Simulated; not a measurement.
**What is wrong with this input? (Al$_{2}$Ru)**

Intended: Al$_{2}$Ru, r2SCAN, plane waves and PAW. The input:

```yaml
crystal:
  lattice:
    - [-1.56042162, 1.56042162, 4.22180559]
    - [1.56042162, -1.56042162, 4.22180559]
    - [1.56042162, 1.56042162, -4.22180559]
  atoms:
    - { symbol: Al, position: [0.0, 0.0, 0.0] }
    - { symbol: Al, position: [0.34079781, 0.34079781, 0.0] }
    - { symbol: Ru, position: [0.65920219, 0.65920219, 0.0] }
basis:
  ecutwfc: 500
kpoints:
  mp_grid: { grid: [18, 18, 18] }
hamiltonian:
  xc: r2scan
scf:
  occupations: { method: gaussian, width: 0.1 }
  max_iter: 78
output:
  forces: true
  stress: true
  eigenvalues: true
```

Command:

```bash
dft run input.yaml --threads 1 --pin off --max-ram 2560MiB --backend cpu --events-out ev --progress --plain --runs-dir out
```

From the log (HF is the Harris–Foulkes energy, dr2 the density residual in eV):

```text
Pseudopotential: Ru, paw, valence charge 16, recommended cutoff 500 eV (meta_gga)
Crystal: 3 atoms, lattice volume = 41.119 Å³
Basis set: ecut = 500 eV, 1047 PW (Γ), FFT grids on a1+a3, a2+a3, a3, exchange–correlation on 96×96×144 points (64 copies of the dense FFT grid, shifted against one another)
Bands: 15, of which v1, the nominal top of the filled ones, is band 11 counted from 1 (10 counted from 0)
Symmetry: 8 space group operations
Space group: I4mm (ITA 107), of the structure as read, at distance tolerance 3.5e-5 Å
k-points: 480 of 5832 (time reversal used)
PAW frozen core: Al, regenerated for the run's functional (the file was generated under x = pbe(κ = 0.804, μ = 0.2195), c = pbe(β = 0.0667))
PAW frozen core: Ru, regenerated for the run's functional (the file was generated under x = pbe(κ = 0.804, μ = 0.2195), c = pbe(β = 0.0667))
Initial density: superposition of atomic densities, corrected by the library's trained network
SCF iter   1: HF=-6973.539969 eV  Δρ=8.82e-3  dr2=1.71e-2  dr2_τ=3.60e-2
SCF iter   2: HF=-6973.559191 eV  Δρ=4.02e-3  dr2=3.17e-3  dr2_τ=1.17e-4
SCF iter   3: HF=-6973.559402 eV  Δρ=2.18e-3  dr2=3.44e-3  dr2_τ=2.58e-4
SCF iter   4: HF=-6973.558911 eV  Δρ=1.03e-3  dr2=6.49e-4  dr2_τ=3.99e-5
SCF iter   5: HF=-6973.558823 eV  Δρ=3.14e-4  dr2=4.24e-5  dr2_τ=6.35e-7
SCF iter   6: HF=-6973.558821 eV  Δρ=8.48e-5  dr2=1.55e-6  dr2_τ=1.05e-7
SCF iter   7: F=-6973.558822 eV  HF=-6973.558822 eV  Δρ=1.28e-5  dr2=2.45e-8  dr2_τ=4.00e-9
SCF 1 converged in 7 iterations: F = -6973.558822 eV  dr2 = 2.45e-8
SCF converged after 7 iterations
Free energy (F): -6973.558822 eV
E sigma→0 (E₀):  -6973.558735 eV
Entropy (-TS):   -0.000173 eV (-0.058 meV/atom)
Fermi energy:    13.969854 eV
--- Forces (eV/Å), atoms counted from 1 ---
  atom   1  Al    -0.00000000    -0.00000000     1.41832275
  atom   2  Al     0.00000000     0.00000000    -2.20140262
  atom   3  Ru    -0.00000000     0.00000000     0.78295191
--- Stress (GPa, compression-positive) ---
        2.830912       0.000000      -0.000000
        0.000000       2.830912       0.000000
       -0.000000       0.000000      -6.383202
  P = ⅓ Tr σ = -0.2405 GPa (-2.405 kbar)
```

Task: The run finished without an error. What is wrong all the same?

Result: The fault is two atoms' positions swapped. Two unlike atoms sit on each other's sites. The cure is the atoms on their own sites.

The change to the input (which also takes the iteration limit of the reference run):

```diff
 crystal:
   atoms:
-    - { symbol: Al, position: [0.0, 0.0, 0.0] }
+    - { symbol: Al, position: [0.65920219, 0.65920219, 0.0] }
-    - { symbol: Ru, position: [0.65920219, 0.65920219, 0.0] }
+    - { symbol: Ru, position: [0.0, 0.0, 0.0] }
 scf:
-  max_iter: 78
```

The mended run converges, with a pressure of 0.12 GPa, a largest force of 0.018 eV/Å, no gap. The faulty run's energy lay 71.6 meV per atom higher.

Time of the mended run: 12 s on 1 thread of AMD EPYC 9R45 96-Core Processor (Zen 5) (shared host), peak memory 0.71 GiB.